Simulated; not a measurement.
## How much do the gradients of TiH8N2F6 depend on the method?

Cell: a computed structure from the Materials Project (it need not be an observed phase) whose atoms were relaxed with PBE, the cell held.

Space group P-3m1 (No. 164); a = 5.8237, c = 4.8865 Å, γ = 120.00°.

```
site  Wyckoff  site symmetry       x       y       z
  Ti       1a           -3m.  0.0000  0.0000  0.0000
  H2       6i            .m.  0.1407  0.5704  0.2486
  H5       2d            3m.  0.6667  0.3333  0.4715
   N       2d            3m.  0.3333  0.6667  0.3178
   F       6i            .m.  0.8441  0.1559  0.2147
```

One atom of each set is listed.

First run. Level of theory: DFT, PBE, plane waves and PAW, scalar-relativistic, 420 eV cutoff, Γ-centred 5×5×5 k-points, Fermi–Dirac smearing 0.02 eV.

| site | V_zz (10²¹ V/m²) | η |
| --- | --- | --- |
| Ti | 1.51 | 0.00 |
| H2 | 3.09 | 0.03 |
| H5 | 3.06 | 0.00 |
| N | -0.13 | 0.00 |
| F | 4.72 | 0.35 |

Second run. The same atoms and settings, except that the functional is r2SCAN and the cutoff is 500 eV.

(1) What does the second run give?

Answers

(1) 

```json
{"site": "Ti", "V_zz": "1.48", "η": "0.00", "change of V_zz": "-0.03"}
{"site": "H2", "V_zz": "3.02", "η": "0.03", "change of V_zz": "-0.07"}
{"site": "H5", "V_zz": "2.98", "η": "0.00", "change of V_zz": "-0.08"}
{"site": "N", "V_zz": "-0.16", "η": "0.00", "change of V_zz": "-0.03"}
{"site": "F", "V_zz": "4.89", "η": "0.30", "change of V_zz": "+0.17"}
```

The largest change of V_zz is on F, from 4.72 to 4.89. In per cent, |V_zz| changes by -2 on Ti, -2 on H, +4 on F (all sites that start above 0.5).

The lattice is static: at room temperature ammonium may turn and average the couplings of its hydrogen.
For the second run: The largest force is 0.3 eV/Å, so the atoms aren't at the calculated equilibrium and relaxing them would move these values.

Cost: of two timed runs behind this (inputs of 17 atoms), the shorter took 17 s of wall time and the longer 22 s, on one thread of AMD EPYC 7R13 (Zen 3). Launch command: `dft run input.yaml --threads 1 --pin off --max-ram 2560MiB --backend cpu --events-out ev --progress --plain --runs-dir out`. The hosts were shared with other jobs. The program was a development build.
